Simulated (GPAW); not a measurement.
# TaS2 (P-3m1) in GPAW: a series of runs, part 2 of 2

GPAW 26.7.0. Earlier steps stand in the parts before.

**4. Relaxation of cell and atoms, PBE+D3(BJ)**

run.py reads:

```python
from ase.calculators.mixing import SumCalculator
from ase.filters import FrechetCellFilter
from ase.io import read, write
from ase.optimize import FIRE
from dftd3.ase import DFTD3
from gpaw import GPAW, PW

atoms = read('TaS2.xyz')

calc = GPAW(mode=PW(600),
            xc='PBE',
            kpts={'size': (9, 9, 5), 'gamma': True},
            occupations={'name': 'fermi-dirac', 'width': 0.05},
            nbands=25,
            convergence={'density': 1e-05, 'forces': 0.0001},
            maxiter=150,
            txt='gpaw.txt')
atoms.calc = SumCalculator([calc, DFTD3(method='pbe', damping='d3bj')])
opt = FIRE(FrechetCellFilter(atoms), trajectory='relax.traj', logfile='-')
done = opt.run(fmax=0.05, steps=40)
calc.write('gs.gpw')
write('result.traj', atoms)
print('Converged:', done)
print('Cell:', atoms.cell.cellpar().round(4))
print('Volume:', round(atoms.get_volume(), 4))
print(atoms.get_scaled_positions().round(5))
```

TaS2.xyz reads:

```xyz
3
Lattice="3.3500000000 0.0000000000 0.0000000000 -1.6750000000 2.9011851027 0.0000000000 0.0000000000 0.0000000000 5.8600000000" Properties=species:S:1:pos:R:3 pbc="T T T"
Ta     0.0000000000      0.0000000000      0.0000000000
S      1.6750000002      0.9670617008      4.3950000000
S     -0.0000000002      1.9341234019      1.4650000000
```

Potentials or basis: GPAW PAW data sets (gpaw-data 1.2.1), pw.

On the command line:

```console
$ OMP_NUM_THREADS=1 python run.py
```

gpaw.txt:

```text
__  _  _
 | _ |_)|_||  |
 |__||  | ||/\| - 26.7.0

Input parameters:
  mode=PW(ecut=600.0),
  convergence={'density': 1e-05, 'forces': 0.0001},
  kpts=MonkhorstPack(size=(9, 9, 5), gamma=True),
  maxiter=150,
  nbands=25,
  occupations=Occupations(name='fermi-dirac', width=0.05),
  xc=XC(name='PBE')

Diagonalizing LCAO Hamiltonian
Converting LCAO to pw mode

            S

         S

       Ta

Atoms  # Å, Bohr magnetons
|   | symbol |         x |        y |        z |    initial magnetic moments |
|---|--------|-----------|----------|----------|-----------------------------|
| 0 |     Ta |  0.000000 | 0.000000 | 0.000000 | ( 0.0000,  0.0000,  0.0000) |
| 1 |      S |  1.675000 | 0.967062 | 4.395000 | ( 0.0000,  0.0000,  0.0000) |
| 2 |      S | -0.000000 | 1.934123 | 1.465000 | ( 0.0000,  0.0000,  0.0000) |

Unit cell  # Å
| periodic |         x |        y |        z |  lengths |     angles |
|----------|-----------|----------|----------|----------|------------|
|      yes |  3.350000 | 0.000000 | 0.000000 | 3.350000 |  90.000000 |
|      yes | -1.675000 | 2.901185 | 0.000000 | 3.350000 |  90.000000 |
|      yes |  0.000000 | 0.000000 | 5.860000 | 5.860000 | 120.000000 |

Number of symmetries: 12
Symmetry operations  # r_c * U_cc + t_c -> r_c
|    | kind |            matrix            |
|----|------|------------------------------|
|  0 |  σ   |  1, 1, 0,  0,-1, 0,  0, 0, 1 |
|  1 |  S6  |  1, 1, 0, -1, 0, 0,  0, 0,-1 |
|  2 |  E   |  1, 0, 0,  0, 1, 0,  0, 0, 1 |
|  3 |  C2  |  1, 0, 0, -1,-1, 0,  0, 0,-1 |
|  4 |  C2  |  0, 1, 0,  1, 0, 0,  0, 0,-1 |
|  5 |  C3  |  0, 1, 0, -1,-1, 0,  0, 0, 1 |
|  6 |  S6  |  0,-1, 0,  1, 1, 0,  0, 0,-1 |
|  7 |  σ   |  0,-1, 0, -1, 0, 0,  0, 0, 1 |
|  8 |  σ   | -1, 0, 0,  1, 1, 0,  0, 0, 1 |
[... 197 lines left out ...]
Stress tensor  # eV/Ang^3
|         x |         y |         z |
|-----------|-----------|-----------|
| -0.049085 |  0.000000 |  0.000000 |
|  0.000000 | -0.049085 |  0.000000 |
|  0.000000 |  0.000000 | -0.079160 |

Forces  # eV/Ang
|        x |       y |        z |
|----------|---------|----------|
|  0.00000 | 0.00000 |  0.00000 |  # Ta   0
|  0.00000 | 0.00000 | -1.28210 |  # S    1
| -0.00000 | 0.00000 |  1.28210 |  # S    2

Interpolating wave functions to new cell
[... 5 lines left out ...]
       Ta

Atoms  # Å, Bohr magnetons
|   | symbol |         x |         y |        z |    initial magnetic moments |
|---|--------|-----------|-----------|----------|-----------------------------|
| 0 |     Ta |  0.000000 | -0.000000 | 0.000000 | ( 0.0000,  0.0000,  0.0000) |
| 1 |      S |  1.677814 |  0.968686 | 4.397443 | ( 0.0000,  0.0000,  0.0000) |
| 2 |      S | -0.000000 |  1.937372 | 1.483183 | ( 0.0000,  0.0000,  0.0000) |

Unit cell  # Å
| periodic |         x |        y |         z |  lengths |     angles |
|----------|-----------|----------|-----------|----------|------------|
|      yes |  3.355628 | 0.000000 | -0.000000 | 3.355628 |  90.000000 |
|      yes | -1.677814 | 2.906059 |  0.000000 | 3.355628 |  90.000000 |
|      yes | -0.000000 | 0.000000 |  5.880626 | 5.880626 | 120.000000 |
[... 4321 lines left out ...]
Converged in 9 steps
Energy contributions relative to reference atoms: (reference = -445887.681196)

Energy contributions:
  Kinetic:          21.385232
  Coulomb:     
[... cut ...]
          -19.490134
  Entropy:          -0.012217
  Spinorbit:         0.000000
  ----------------------------
  Free energy:     -21.115806
  Extrapolated:    -21.109697
[... 1512 lines left out ...]
Forces  # eV/Ang
|        x |        y |        z |
|----------|----------|----------|
| -0.00000 |  0.00000 |  0.00000 |  # Ta   0
| -0.00000 |  0.00000 |  0.05082 |  # S    1
|  0.00000 | -0.00000 | -0.05082 |  # S    2

# Writing to gs.gpw (mode='')
```

stdout:

```text
Step          Energy          fmax
FIRE:    0      -22.268689        1.298093
FIRE:    1      -22.311412        0.940320
FIRE:    2      -22.350360        0.352481
FIRE:    3      -22.347934        0.431818
FIRE:    4      -22.349594        0.410930
FIRE:    5      -22.352490        0.370227
[... 28 lines left out ...]
FIRE:   34      -22.370380        0.057019
FIRE:   35      -22.370376        0.036092
Converged: True
Cell: [  3.3304   3.3304   5.775   90.      90.     120.    ]
Volume: 55.472
[[0.      0.      0.     ]
 [0.66667 0.33333 0.73189]
 [0.33333 0.66667 0.26811]]
```

Results:

```
Free energy                            : -22.3765 eV
Relaxed volume                         : 18.49 Å³/atom
Relaxed cell                           : a = 3.330 Å, b = 3.330 Å, c = 5.775 Å, α = 90.00°, β = 90.00°, γ = 120.00°
Space group after relaxing (to 0.05 Å) : P-3m1 (No. 164)
Energy gained by relaxing              : 33.9 meV/atom
Ionic steps                            : 36
Pressure after relaxing                : -0.1 GPa
Largest force after relaxing           : 0.037 eV/Å
Band gap on the k mesh                 : none (metal or under the smearing width)
Dispersion energy per atom             : -0.426 eV
```

Forces on the atoms (eV/Å):
```
Ta   0.000  0.000  0.000
S    0.000  0.000  0.037
S    0.000  0.000 -0.037
```

The path:
```csv
step,energy change (eV),largest force (eV/Å),pressure (GPa),volume (Å³)
1,0.0000,1.2981,5.80,56.95
2,-0.0427,0.9370,3.52,57.35
3,-0.0817,0.3492,-0.06,57.98
4,-0.0792,0.2585,-3.53,58.55
5,-0.0809,0.2325,-3.35,58.49
6,-0.0838,0.1821,-2.99,58.36
7,-0.0872,0.1108,-2.47,58.19
8,-0.0904,0.0237,-1.83,57.97
9,-0.0925,0.0716,-1.11,57.72
10,-0.0934,0.1626,-0.39,57.45
11,-0.0934,0.2328,0.23,57.19
12,-0.0935,0.2299,0.21,57.19
13,-0.0937,0.2242,0.18,57.20
14,-0.0939,0.2159,0.14,57.20
15,-0.0941,0.2050,0.08,57.20
16,-0.0944,0.1918,0.01,57.21
17,-0.0947,0.1765,-0.07,57.21
18,-0.0951,0.1596,-0.16,57.21
19,-0.0954,0.1394,-0.26,57.21
20,-0.0958,0.1159,-0.38,57.21
21,-0.0962,0.0898,-0.50,57.20
22,-0.0966,0.0621,-0.63,57.18
23,-0.0969,0.0352,-0.74,57.15
24,-0.0972,0.0118,-0.81,57.10
25,-0.0976,0.0053,-0.82,57.02
26,-0.0981,0.0133,-0.77,56.91
27,-0.0986,0.0102,-0.63,56.78
28,-0.0992,0.0048,-0.41,56.61
29,-0.0997,0.0292,-0.11,56.41
30,-0.1000,0.0530,0.18,56.20
31,-0.1003,0.0625,0.37,56.01
32,-0.1007,0.0495,0.39,55.86
33,-0.1012,0.0130,0.23,55.75
34,-0.1016,0.0338,-0.05,55.68
35,-0.1017,0.0566,-0.21,55.59
36,-0.1017,0.0366,-0.11,55.47
```

Final structure:
```cif
data_structure
_symmetry_space_group_name_H-M 'P 1'
_symmetry_Int_Tables_number 1
_cell_length_a 3.3304
_cell_length_b 3.3304
_cell_length_c 5.7750
_cell_angle_alpha 90.000
_cell_angle_beta 90.000
_cell_angle_gamma 120.000
_cell_volume 55.47
loop_
_atom_site_label
_atom_site_type_symbol
_atom_site_fract_x
_atom_site_fract_y
_atom_site_fract_z
_atom_site_occupancy
Ta1 Ta 0.00000 0.00000 0.00000 1
S1 S 0.66667 0.33333 0.73189 1
S2 S 0.33333 0.66667 0.26811 1
```

Caveat: the real-space grid changes only in steps as the cell moves. Spin-orbit coupling is left out, which matters for the levels of Ta.

**5. Relaxation of cell and atoms, revPBE**

run.py reads:

```python
from ase.filters import FrechetCellFilter
from ase.io import read, write
from ase.optimize import FIRE
from gpaw import GPAW, PW

atoms = read('TaS2.xyz')

calc = GPAW(mode=PW(600),
            xc='revPBE',
            kpts={'size': (9, 9, 5), 'gamma': True},
            occupations={'name': 'fermi-dirac', 'width': 0.05},
            nbands=25,
            convergence={'density': 1e-05, 'forces': 0.0001},
            maxiter=150,
            txt='gpaw.txt')
atoms.calc = calc
opt = FIRE(FrechetCellFilter(atoms), trajectory='relax.traj', logfile='-')
done = opt.run(fmax=0.02, steps=60)
calc.write('gs.gpw')
write('result.traj', atoms)
print('Converged:', done)
print('Cell:', atoms.cell.cellpar().round(4))
print('Volume:', round(atoms.get_volume(), 4))
print(atoms.get_scaled_positions().round(5))
```

TaS2.xyz is that of step 4.

Potentials or basis: the program's PAW data sets (release 1.2.1) made for this functional, pw.

On the command line:

```console
$ OMP_NUM_THREADS=1 python run.py
```

Results (log left out):

- Free energy: -20.2492 eV
- Relaxed volume: 25.72 Å³/atom
- Relaxed cell: a = 3.403 Å, b = 3.403 Å, c = 7.696 Å, α = 90.00°, β = 90.00°, γ = 120.00°
- Space group after relaxing (to 0.05 Å): P-3m1 (No. 164)
- Energy gained by relaxing: 93.3 meV/atom
- Ionic steps: 48
- Pressure after relaxing: 0.0 GPa
- Largest force after relaxing: 0.015 eV/Å
- Band gap on the k mesh: none (metal or under the smearing width)

Forces on the atoms (eV/Å):
```
Ta   0.000  0.000  0.000
S    0.000  0.000  0.015
S    0.000  0.000 -0.015
```

Step by step:
| step | energy change (eV) | largest force (eV/Å) | pressure (GPa) | volume (Å³) |
| --- | --- | --- | --- | --- |
| 1 | 0.0000 | 1.3669 | 11.66 | 56.95 |
| 3 | -0.1547 | 0.0881 | 2.84 | 59.13 |
| 5 | -0.1490 | 0.6436 | -2.05 | 60.74 |
| 7 | -0.1604 | 0.4759 | -1.06 | 60.55 |
| 9 | -0.1703 | 0.2159 | 0.47 | 60.29 |
| 11 | -0.1728 | 0.0381 | 1.91 | 60.16 |
| 13 | -0.1733 | 0.0289 | 1.85 | 60.19 |
| 15 | -0.1742 | 0.0083 | 1.71 | 60.25 |
| 17 | -0.1756 | 0.0218 | 1.50 | 60.34 |
| 19 | -0.1773 | 0.0603 | 1.23 | 60.47 |
| 21 | -0.1795 | 0.1101 | 0.87 | 60.66 |
| 23 | -0.1822 | 0.1618 | 0.49 | 60.91 |
| 25 | -0.1860 | 0.1942 | 0.19 | 61.22 |
| 27 | -0.1916 | 0.1789 | 0.16 | 61.56 |
| 29 | -0.1995 | 0.1014 | 0.48 | 61.95 |
| 31 | -0.2090 | 0.0158 | 0.82 | 62.53 |
| 33 | -0.2215 | 0.0441 | 0.48 | 63.57 |
| 35 | -0.2355 | 0.1065 | -0.01 | 65.04 |
| 37 | -0.2500 | 0.0201 | 0.58 | 66.72 |
| 39 | -0.2635 | 0.0948 | -0.21 | 69.55 |
| 41 | -0.2739 | 0.0053 | 0.05 | 72.88 |
| 43 | -0.2775 | 0.1810 | 0.91 | 76.82 |
| 45 | -0.2793 | 0.1183 | -0.49 | 77.30 |
| 47 | -0.2799 | 0.0618 | -0.23 | 77.22 |
| 48 | -0.2800 | 0.0150 | -0.02 | 77.16 |

Final structure:
```yaml
crystal:
  lattice:
    - [3.40254, 0.00000, 0.00000]
    - [-1.70127, 2.94668, 0.00000]
    - [0.00000, 0.00000, 7.69572]
  atoms:
    - { symbol: Ta, position: [0.00000, 0.00000, 0.00000] }
    - { symbol: S, position: [0.66667, 0.33333, 0.80026] }
    - { symbol: S, position: [0.33333, 0.66667, 0.19974] }
```

Levels at points of the mesh, in eV from the Fermi level:
```
           k point  band 10  band 11  band 12  band 13  band 14  band 15
(0.00, 0.00, 0.00)    -2.33    -0.77    -0.77     0.15     0.15     0.37
```

Caveat: the real-space grid changes only in steps as the cell moves; the volume moved by over 15 % at a fixed basis, so the end points are rough; this functional lacks dispersion, which binds the layers, so the pressure and a relaxed spacing across them are unreliable, and here the layers came unbound; the volume moved by +35 % from the deposited cell, more than functionals usually miss. Zero-point motion and thermal expansion aren't in these numbers.

**6. Overview**

| task | level | potentials or basis | cell | smearing | optimizer | fmax | max steps | convergence | gap on the mesh (eV) | pressure (GPa) | relaxed volume (Å³/atom) | largest force (eV/Å) |
| --- | --- | --- | --- | --- | --- | --- | --- | --- | --- | --- | --- | --- |
| single point | PBE | GPAW PAW data sets (gpaw-data 1.2.1), pw | as given | gaussian 0.027 eV | - | - | - | - | none | 9.5 | - | 1.30 |
| single point | PBE | GPAW PAW data sets (gpaw-data 1.2.1), pw | as given | gaussian 0.028 eV | - | - | - | - | none | 9.5 | - | 1.30 |
| relaxation of cell and atoms | PBE+D3(BJ) | GPAW PAW data sets (gpaw-data 1.2.1), pw | relaxed | fermi-dirac 0.05 eV | FIRE | 0.05 eV/Å | 40 | density=1e-05 forces=0.0001 | none | -0.1 | 18.49 | 0.04 |
| relaxation of cell and atoms | revPBE | the program's PAW data sets (release 1.2.1) made for this functional, pw | relaxed | fermi-dirac 0.05 eV | FIRE | 0.02 eV/Å | 60 | density=1e-05 forces=0.0001 | none | 0.0 | 25.72 | 0.01 |

Alike in all rows: no spin polarisation; k mesh 9 × 9 × 5; cutoff (eV) 600.

Caveats: this functional lacks dispersion, which binds the layers, so the pressure and a relaxed spacing across them are unreliable (some runs); forces of over 1 eV/Å show positions far from the minimum, so gaps and moduli don't describe the material at rest (some runs); the real-space grid changes only in steps as the cell moves (some runs); the volume moved by over 15 % at a fixed basis, so the end points are rough (some runs); this functional lacks dispersion, which binds the layers, so the pressure and a relaxed spacing across them are unreliable, and here the layers came unbound (some runs); the volume moved by +35 % from the deposited cell, more than functionals usually miss (some runs).

Total energies depend on the potentials used, so only differences within one code and one set of settings carry meaning.
